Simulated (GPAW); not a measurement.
A run of GPAW 26.7.0:

Contents of run.py:

```python
from ase import Atoms
from ase.dft.bandgap import bandgap
from ase.io import write
from ase.units import GPa
from gpaw import GPAW, PW, setup_paths

setup_paths.insert(0, '.')

atoms = Atoms(['Rh', 'Rh', 'Rh', 'Ti'],
              cell=[[3.822, 0.0, 0.0],
                    [0.0, 3.822, 0.0],
                    [0.0, 0.0, 3.822]],
              scaled_positions=[[0.5, 0.5, 0.0],
                                [0.5, 0.0, 0.5],
                                [0.0, 0.5, 0.5],
                                [0.0, 0.0, 0.0]],
              pbc=True)

calc = GPAW(mode=PW(600),
            xc='PBEsol',
            kpts={'size': (7, 7, 7), 'gamma': True},
            occupations={'name': 'fermi-dirac', 'width': 0.05},
            nbands=50,
            convergence={'density': 1e-05, 'energy': 1e-05},
            maxiter=150,
            txt='gpaw.txt')
atoms.calc = calc
energy = atoms.get_potential_energy()
forces = atoms.get_forces()
stress = atoms.get_stress()
calc.write('gs.gpw')
write('result.traj', atoms)
print(f'Energy: {energy:.6f} eV')
print('Forces (eV/A):')
print(forces.round(4))
print('Stress (GPa):', (stress / GPa).round(3))
print('Fermi level:', round(calc.get_fermi_level(), 4), 'eV')
print(f'Gap: {bandgap(calc)[0]:.4f} eV, direct: {bandgap(calc, direct=True)[0]:.4f} eV')

path = atoms.cell.bandpath('GXMGRX,MR', npoints=60, eps=1e-4)
bs_calc = calc.fixed_density(kpts=path, symmetry='off', nbands=69,
                             convergence={'bands': 'CBM+6.0', 'eigenstates': 1e-6}, txt='bands.txt')
bs = bs_calc.band_structure()
bs.write('bs.json')
print(f'Gap on the path: {bandgap(bs_calc)[0]:.4f} eV')
```

Potentials or basis: PAW data sets generated in the run's folder for this functional, pw.

Command:

```bash
$ gpaw-setup -f PBEsol Rh Ti
$ OMP_NUM_THREADS=1 python run.py
```

Hardware: 1 thread of Arm Neoverse V2 (shared host).

Q: How long does it take, and how much memory?

A: It took 120 s on 1 thread of Arm Neoverse V2 (shared host), peak memory 0.39 GiB. Counts: scf iterations 18, plane waves 1876, bands 50, k points 20.
